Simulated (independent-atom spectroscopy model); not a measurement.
# Neutron scattering length density of BaAg₂GeSe₄

Material: BaAg₂GeSe₄, density 5.821 g/cm³ (from a cell in the Crystallography Open Database). Computed from tabulated neutron scattering lengths and cross sections; absorption goes as the wavelength, and magnetic scattering is left out.

Wavelength 2.5 Å.

* Scattering length density: 2.69 × 10⁻⁶ Å⁻²
* Critical q: 0.0116 Å⁻¹
* Absorption coefficient: 1.16 cm⁻¹
* Incoherent coefficient: 0.0131 cm⁻¹
* N × coherent cross section (no crystal structure): 0.248 cm⁻¹
* 1/e length, absorption and incoherent: 8.51 mm
* X-ray scattering length density at Cu Kα (rₑNΣf₁, Henke): 41.7 × 10⁻⁶ Å⁻²
